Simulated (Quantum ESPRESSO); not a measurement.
# HfN (Fm-3m) in Quantum ESPRESSO: a series of runs

One crystal, HfN, is run at these levels: PBE; tasks: phonons.

Everything below comes from runs of Quantum ESPRESSO 7.5. Logs are shortened: lines on timing, memory, paths and dates and some standing lists are left out, and cuts for length are marked.

## (1) The crystal as given

Symmetry: Fm-3m, No. 225, cubic system. Conventional cell: a = 4.512 Å, b = 4.512 Å, c = 4.512 Å, α = 90.00°, β = 90.00°, γ = 90.00°. Around Hf (site symmetry m-3m) lie 6 N at 2.26 Å. Around N (site symmetry m-3m) lie 6 Hf at 2.26 Å.

## (2) Phonons, PBE

pw.in reads:

```
&CONTROL
  calculation = 'scf'
  prefix = 'pwscf'
  outdir = './tmp'
  pseudo_dir = './pseudo'
  tprnfor = .true.
  tstress = .true.
  disk_io = 'low'
/
&SYSTEM
  ibrav = 0
  nat = 2
  ntyp = 2
  ecutwfc = 70
  nbnd = 15
  occupations = 'smearing'
  smearing = 'mv'
  degauss = 0.01469973
/
&ELECTRONS
  conv_thr = 4d-10
  electron_maxstep = 120
  mixing_beta = 0.5
/
ATOMIC_SPECIES
Hf   178.4900 72_Hf_12_2.3_3.0_pbe_n_v1.0.upf
N     14.0070 07_N_5_1.2_1.4_pbe_n_v1.0.upf
CELL_PARAMETERS angstrom
   0.0000000000    2.2560000000    2.2560000000
   2.2560000000    0.0000000000    2.2560000000
   2.2560000000    2.2560000000    0.0000000000
ATOMIC_POSITIONS crystal
Hf     0.0000000000    0.0000000000    0.0000000000
N      0.5000000000    0.5000000000    0.5000000000
K_POINTS automatic
8 8 8 0 0 0
```

scf2.in reads:

```
&CONTROL
  calculation = 'scf'
  prefix = 'pwscf'
  outdir = './tmp'
  pseudo_dir = './pseudo'
  tprnfor = .true.
  tstress = .true.
  disk_io = 'low'
/
&SYSTEM
  ibrav = 0
  nat = 2
  ntyp = 2
  ecutwfc = 70
  nbnd = 15
  occupations = 'smearing'
  smearing = 'mv'
  degauss = 0.01469973
/
&ELECTRONS
  conv_thr = 1d-13
  electron_maxstep = 120
  mixing_beta = 0.5
  startingpot = 'file'
  startingwfc = 'file'
/
ATOMIC_SPECIES
Hf   178.4900 72_Hf_12_2.3_3.0_pbe_n_v1.0.upf
N     14.0070 07_N_5_1.2_1.4_pbe_n_v1.0.upf
CELL_PARAMETERS angstrom
   0.0000000000    2.2560000000    2.2560000000
   2.2560000000    0.0000000000    2.2560000000
   2.2560000000    2.2560000000    0.0000000000
ATOMIC_POSITIONS crystal
Hf     0.0000000000    0.0000000000    0.0000000000
N      0.5000000000    0.5000000000    0.5000000000
K_POINTS automatic
8 8 8 0 0 0
```

ph.in reads:

```
phonons of HfN
&INPUTPH
  prefix = 'pwscf'
  outdir = './tmp'
  tr2_ph = 1d-16
  fildyn = 'dyn'
  niter_ph = 60
  alpha_mix(1) = 0.4
/
0.0000000000 0.0000000000 0.0000000000
```

dynmat.in reads:

```
&INPUT
  fildyn = 'dyn'
  asr = 'crystal'
  filout = 'dynmat.disp'
  fileig = 'dynmat.eig'
/
```

Potentials or basis: SPMS 1.0 PBE.

Run with:

```sh
> OMP_NUM_THREADS=1 pw.x -in pw.in > pw.out
> OMP_NUM_THREADS=1 pw.x -in scf2.in > scf2.out
> OMP_NUM_THREADS=1 ph.x -in ph.in > ph.out
> OMP_NUM_THREADS=1 dynmat.x -in dynmat.in > dynmat.out
```

pw.out:

```text
This program is part of the open-source Quantum ESPRESSO suite
     for quantum simulation of materials; please cite
[... 9 lines left out ...]
     --------------------
     sticks:   dense  smooth     PW     G-vecs:    dense   smooth      PW
     Sum         703     703    211                12195    12195    2085

     Using Slab Decomposition

     bravais-lattice index     =            0
     lattice parameter (alat)  =       6.0291  a.u.
     unit-cell volume          =     154.9687 (a.u.)^3
     number of atoms/cell      =            2
     number of atomic types    =            2
     number of electrons       =        17.00
     number of Kohn-Sham states=           15
     kinetic-energy cutoff     =      70.0000  Ry
     charge density cutoff     =     280.0000  Ry
     scf convergence threshold =      4.0E-10
     mixing beta               =       0.5000
     number of iterations used =            8  plain     mixing
     Exchange-correlation= PBE
                           (   1   4   3   4   0   0   0)

     celldm(1)=   6.029107  celldm(2)=   0.000000  celldm(3)=   0.000000
     celldm(4)=   0.000000  celldm(5)=   0.000000  celldm(6)=   0.000000

     crystal axes: (cart. coord. in units of alat)
               a(1) = (   0.000000   0.707107   0.707107 )
               a(2) = (   0.707107   0.000000   0.707107 )
               a(3) = (   0.707107   0.707107   0.000000 )

     reciprocal axes: (cart. coord. in units 2 pi/alat)
               b(1) = ( -0.707107  0.707107  0.707107 )
               b(2) = (  0.707107 -0.707107  0.707107 )
               b(3) = (  0.707107  0.707107 -0.707107 )

     PseudoPot. # 1 for Hf read from file:
     72_Hf_12_2.3_3.0_pbe_n_v1.0.upf
     Pseudo is Norm-conserving + core correction, Zval = 12.0
     Generated using ONCVPSP code by D. R. Hamann
     Using radial grid of 1660 points,  8 beta functions with:
                l(1) =   0
                l(2) =   0
                l(3) =   1
                l(4) =   1
                l(5) =   2
                l(6) =   2
                l(7) =   3
                l(8) =   3

     PseudoPot. # 2 for N  read from file:
     07_N_5_1.2_1.4_pbe_n_v1.0.upf
     Pseudo is Norm-conserving + core correction, Zval =  5.0
     Generated using ONCVPSP code by D. R. Hamann
     Using radial grid of 1066 points,  4 beta functions with:
                l(1) =   0
                l(2) =   0
                l(3) =   1
                l(4) =   1

     atomic species   valence    mass     pseudopotential
     Hf               12.00   178.49000     Hf( 1.00)
     N                 5.00    14.00700     N ( 1.00)

     48 Sym. Ops., with inversion, found

   Cartesian axes

     site n.     atom                  positions (alat units)
         1        Hf     tau(   1) = (   0.0000000   0.0000000   0.0000000  )
         2        N      tau(   2) = (   0.7071068   0.7071068   0.7071068  )

     number of k points=    29  Marzari-Vanderbilt smearing, width (Ry)=  0.0147
                       cart. coord. in units 2pi/alat
        k(    1) = (   0.0000000   0.0000000   0.0000000), wk =   0.0039062
        k(    2) = (   0.0883883   0.0883883  -0.0883883), wk =   0.0312500
        k(    3) = (   0.1767767   0.1767767  -0.1767767), wk =   0.0312500
        k(    4) = (   0.2651650   0.2651650  -0.2651650), wk =   0.0312500
        k(    5) = (  -0.3535534  -0.3535534   0.3535534), wk =   0.0156250
        k(    6) = (   0.1767767   0.0000000   0.0000000), wk =   0.0234375
[... 21 lines left out ...]
        k(   28) = (  -0.7071068   0.1767767  -0.0000000), wk =   0.0468750
        k(   29) = (  -0.7071068   0.3535534   0.0000000), wk =   0.0234375

     Dense  grid:    12195 G-vectors     FFT dimensions: (  36,  36,  36)

     Initial potential from superposition of free atoms

     starting charge      16.9981, renormalised to      17.0000
     Starting wfcs are   14 randomized atomic wfcs +    1 random wfcs

     Self-consistent Calculation

     iteration #  1     ecut=    70.00 Ry     beta= 0.50
     Davidson diagonalization with overlap
     ethr =  1.00E-02,  avg # of iterations =  4.3

     total energy              =    -133.74808112 Ry
     estimated scf accuracy    <       0.52695576 Ry

     iteration #  2     ecut=    70.00 Ry     beta= 0.50
     Davidson diagonalization with overlap
     ethr =  3.10E-03,  avg # of iterations =  2.0

     total energy              =    -133.89664786 Ry
     estimated scf accuracy    <       0.24527820 Ry

     iteration #  3     ecut=    70.00 Ry     beta= 0.50
     Davidson diagonalization with overlap
     ethr =  1.44E-03,  avg # of iterations =  1.4

     total energy              =    -133.94224243 Ry
     estimated scf accuracy    <       0.00357665 Ry

     iteration #  4     ecut=    70.00 Ry     beta= 0.50
     Davidson diagonalization with overlap
     ethr =  2.10E-05,  avg # of iterations =  2.4

     total energy              =    -133.94263953 Ry
     estimated scf accuracy    <       0.00289341 Ry

     iteration #  5     ecut=    70.00 Ry     beta= 0.50
     Davidson diagonalization with overlap
     ethr =  1.70E-05,  avg # of iterations =  1.0

     total energy              =    -133.94279214 Ry
     estimated scf accuracy    <       0.00013336 Ry

     iteration #  6     ecut=    70.00 Ry     beta= 0.50
     Davidson diagonalization with overlap
     ethr =  7.84E-07,  avg # of iterations =  2.0

     total energy              =    -133.94279634 Ry
     estimated scf accuracy    <       0.00001649 Ry

     iteration #  7     ecut=    70.00 Ry     beta= 0.50
     Davidson diagonalization with overlap
     ethr =  9.70E-08,  avg # of iterations =  1.2

     total energy              =    -133.94279463 Ry
     estimated scf accuracy    <       0.00000585 Ry

     iteration #  8     ecut=    70.00 Ry     beta= 0.50
     Davidson diagonalization with overlap
     ethr =  3.44E-08,  avg # of iterations =  2.0

     total energy              =    -133.94279516 Ry
     estimated scf accuracy    <       0.00000006 Ry

     iteration #  9     ecut=    70.00 Ry     beta= 0.50
     Davidson diagonalization with overlap
     ethr =  3.64E-10,  avg # of iterations =  2.0

     total energy              =    -133.94279517 Ry
     estimated scf accuracy    <          3.8E-09 Ry

     iteration # 10     ecut=    70.00 Ry     beta= 0.50
     Davidson diagonalization with overlap
     ethr =  2.23E-11,  avg # of iterations =  1.2

     total energy              =    -133.94279517 Ry
     estimated scf accuracy    <          8.9E-10 Ry

     iteration # 11     ecut=    70.00 Ry     beta= 0.50
     Davidson diagonalization with overlap
     ethr =  5.26E-12,  avg # of iterations =  1.4

     End of self-consistent calculation

          k = 0.0000 0.0000 0.0000 (  1471 PWs)   bands (ev):

   -44.0573 -12.4447 -12.4447 -12.4447   1.1406  15.6487  15.6487  15.6487
    18.3184  18.3184  18.3184  20.4818  20.6511  20.6511  28.2084

          k = 0.0884 0.0884-0.0884 (  1516 PWs)   bands (ev):

   -44.0482 -12.6003 -12.4576 -12.4576   1.4937  14.3248  14.8557  14.8557
    18.6314  18.8126  18.8126  21.5128  21.7546  21.7546  29.3598

          k = 0.1768 0.1768-0.1768 (  1531 PWs)   bands (ev):

   -44.0263 -12.9560 -12.4886 -12.4886   2.3874  12.2055  13.6174  13.6174
    19.2490  20.0155  20.0155  23.3227  24.0173  24.0173  31.5481

          k = 0.2652 0.2652-0.2652 (  1516 PWs)   bands (ev):

   -44.0042 -13.2876 -12.5192 -12.5192   3.4019  10.4659  12.7441  12.7441
    20.5197  21.5469  21.5469  24.0592  26.3017  26.3017  31.0901

          k =-0.3536-0.3536 0.3536 (  1538 PWs)   bands (ev):

   -43.9950 -13.4188 -12.5317 -12.5317   3.8972   9.7399  12.4380  12.4380
    21.9406  22.3848  22.3848  23.1237  27.5375  27.5375  30.8542

          k = 0.1768 0.0000 0.0000 (  1515 PWs)   bands (ev):

   -44.0452 -12.5911 -12.4912 -12.4912   1.5791  13.5821  15.1685  15.1685
    17.5687  19.5796  19.5796  20.8817  20.9134  23.4364  29.7168

          k = 0.2652 0.0884-0.0884 (  1525 PWs)   bands (ev):

   -44.0276 -12.8517 -12.5366 -12.5178   2.1956  12.2707  14.1074  14.4143
    17.6799  20.5684  20.6938  22.1537  22.2371  25.4546  31.6927

          k = 0.3536 0.1768-0.1768 (  1533 PWs)   bands (ev):

   -44.0055 -13.1692 -12.5673 -12.5642   3.0273  11.0657  12.9763  13.4119
    18.6822  21.8453  22.0383  23.7631  24.4770  26.9278  31.1467

          k =-0.2652-0.4419 0.4419 (  1531 PWs)   bands (ev):

   -43.9920 -13.3516 -12.6159 -12.5656   3.6179  10.2544  12.5916  12.7404
    20.3273  22.1755  22.5925  24.4952  26.7177  27.5436  29.8651

          k =-0.1768-0.3536 0.3536 (  1528 PWs)   bands (ev):

   -43.9951 -13.3104 -12.6400 -12.5326   3.5347  10.3511  12.5898  12.8668
    20.6835  21.5798  22.0618  24.3857  26.3466  27.4908  30.3492

          k =-0.0884-0.2652 0.2652 (  1531 PWs)   bands (ev):

   -44.0129 -13.0716 -12.6162 -12.4873   2.8288  11.3983  12.9927  13.6128
    19.5287  20.0711  21.9059  22.6513  24.9993  26.0832  31.8053

          k = 0.0000-0.1768 0.1768 (  1512 PWs)   bands (ev):

   -44.0349 -12.7747 -12.5420 -12.4561   1.9941  12.9463  13.8603  14.5315
    18.9307  19.0110  20.3130  21.1943  23.3942  23.8342  30.9286

          k = 0.3536 0.0000 0.0000 (  1523 PWs)   bands (ev):

   -44.0160 -12.9003 -12.6025 -12.6025   2.3092  11.8578  14.8022  14.8022
    16.2187  21.6073  21.8895  21.9090  21.9090  26.9667  33.2227

          k = 0.4419 0.0884-0.0884 (  1531 PWs)   bands (ev):

   -43.9983 -13.0889 -12.6723 -12.6476   2.6243  11.7162  13.8399  14.3342
    16.6664  22.6889  22.8788  23.1106  23.1634  27.7276  30.9924

          k =-0.1768-0.5303 0.5303 (  1533 PWs)   bands (ev):

   -43.9848 -13.2128 -12.7838 -12.6462   3.0024  11.5565  12.9882  13.5423
    18.0260  22.6846  23.1625  24.9585  25.0517  27.8615  28.9148

          k =-0.0884-0.4419 0.4419 (  1532 PWs)   bands (ev):

   -43.9835 -13.2033 -12.8726 -12.5993   3.2743  11.0580  12.9510  13.0167
    19.9971  21.4837  22.1817  24.4544  27.0534  28.5225  29.3987

          k = 0.0000-0.3536 0.3536 (  1538 PWs)   bands (ev):

   -43.9952 -13.1418 -12.8085 -12.5335   3.2254  10.9149  12.7539  13.3214
    20.4438  20.8869  21.8719  23.0847  26.7674  27.4651  30.4307

          k = 0.5303-0.0000 0.0000 (  1536 PWs)   bands (ev):

   -43.9868 -13.1575 -12.7126 -12.7126   2.3811  12.3556  14.8614  14.8614
    15.2014  22.4152  23.3465  23.7270  23.7270  27.7048  29.5993

          k =-0.0884-0.6187 0.6187 (  1540 PWs)   bands (ev):

   -43.9776 -13.2028 -12.8060 -12.7254   2.4417  12.8580  13.7188  14.4985
    16.2026  23.4765  23.5746  23.8735  24.5507  27.1239  28.5584

          k = 0.0000-0.5303 0.5303 (  1528 PWs)   bands (ev):

   -43.9763 -13.1145 -12.9842 -12.6790   2.8028  12.2996  13.1164  13.6825
    17.8175  22.5519  23.1473  24.7257  25.3562  27.6763  29.7245

          k =-0.7071 0.0000 0.0000 (  1524 PWs)   bands (ev):

   -43.9746 -13.2511 -12.7578 -12.7578   2.2206  13.2323  14.8384  14.9701
    14.9701  22.7963  24.2232  24.2232  24.2954  26.7293  27.7248

          k = 0.3536 0.1768 0.0000 (  1539 PWs)   bands (ev):

   -44.0099 -13.0190 -12.6634 -12.5393   2.6772  11.5514  13.5139  13.9365
    17.8991  21.4945  21.9707  22.3289  23.9826  26.9714  32.1933

          k =-0.2652-0.4419 0.6187 (  1529 PWs)   bands (ev):

   -43.9921 -13.1904 -12.7525 -12.5862   3.1518  11.0934  12.8989  13.3355
    18.9220  22.1744  22.4436  23.6797  25.9211  27.8220  29.9301

          k =-0.1768-0.3536 0.5303 (  1536 PWs)   bands (ev):

   -43.9848 -13.2636 -12.7758 -12.6149   3.3464  10.9019  12.8707  12.9343
    20.3199  20.7377  23.0491  25.0458  26.4782  28.0749  29.4069

          k =-0.1768-0.5303 0.7071 (  1543 PWs)   bands (ev):

   -43.9849 -13.1557 -12.7832 -12.6924   2.7003  12.0990  13.6633  13.7069
    17.2055  22.7115  23.2920  23.5838  24.9639  27.8678  29.3211

          k =-0.0884-0.4419 0.6187 (  1537 PWs)   bands (ev):

   -43.9775 -13.1325 -12.9164 -12.7141   2.8904  12.1266  13.0969  13.4100
    18.5036  21.4177  23.8110  24.4027  25.4265  28.3971  29.6987

          k = 0.0000-0.3536 0.5303 (  1540 PWs)   bands (ev):

   -43.9805 -13.1132 -12.9509 -12.6581   3.0902  11.5473  13.0642  13.1691
    20.0061  20.3600  23.2430  23.9770  26.3623  29.2662  29.7511

          k =-0.7071 0.1768-0.0000 (  1542 PWs)   bands (ev):

   -43.9746 -13.1811 -12.8324 -12.7772   2.5202  13.1650  13.6000  13.6512
    17.0155  22.6677  23.6446  24.2313  25.0509  27.2076  28.9357

          k =-0.7071 0.3536 0.0000 (  1540 PWs)   bands (ev):

   -43.9745 -13.0091 -13.0091 -12.7965   2.8542  12.4752  13.1716  13.1716
    19.7989  19.7989  24.2393  24.2444  24.8802  29.1601  31.1943

     the Fermi energy is    18.6812 ev

!    total energy              =    -133.94279517 Ry
     estimated scf accuracy    <          5.7E-12 Ry
     smearing contrib. (-TS)   =      -0.00023340 Ry
     internal energy E=F+TS    =    -133.94256177 Ry

     The total energy is F=E-TS. E is the sum of the following terms:
     one-electron contribution =      -8.19205214 Ry
     hartree contribution      =      14.50109699 Ry
     xc contribution           =     -34.03973124 Ry
     ewald contribution        =    -106.21187538 Ry

     convergence has been achieved in  11 iterations

     Forces acting on atoms (cartesian axes, Ry/au):

     atom    1 type  1   force =    -0.00000000    0.00000000    0.00000000
     atom    2 type  2   force =     0.00000000    0.00000000    0.00000000

     Total force =     0.000000     Total SCF correction =     0.000000

     Computing stress (Cartesian axis) and pressure

          total   stress  (Ry/bohr**3)                   (kbar)     P=       54.29
   0.00036904   0.00000000   0.00000000           54.29        0.00        0.00
   0.00000000   0.00036904   0.00000000            0.00       54.29        0.00
   0.00000000  -0.00000000   0.00036904            0.00       -0.00       54.29

=------------------------------------------------------------------------------=
   JOB DONE.
=------------------------------------------------------------------------------=
```

It took 2.1 min on 1 thread of Arm Neoverse V2, shared host; peak memory 0.06 GiB.

Results:

| Property | Result |
| --- | --- |
| Free energy | -1822.3846 eV |
| Band gap on the k mesh | none (metal or under the smearing width) |
| Highest phonon frequency at Γ | 502 cm⁻¹ |

Phonon frequencies in cm⁻¹ (negative: imaginary):
```
              q point        frequencies
(0.000, 0.000, 0.000)  2 2 2 502 502 502
```

Optical modes at Γ, degenerate ones joined:
| cm⁻¹ | components | symmetry | active in |
| --- | --- | --- | --- |
| 502 | 3 | T1u | IR |

Caveat: the mesh is thin for the phonons of a metal; the cutoff is too short for stress, so the log's stress isn't used. The run has no spin-orbit coupling, so splittings on Hf are missing.

[end of part 1 of 2]
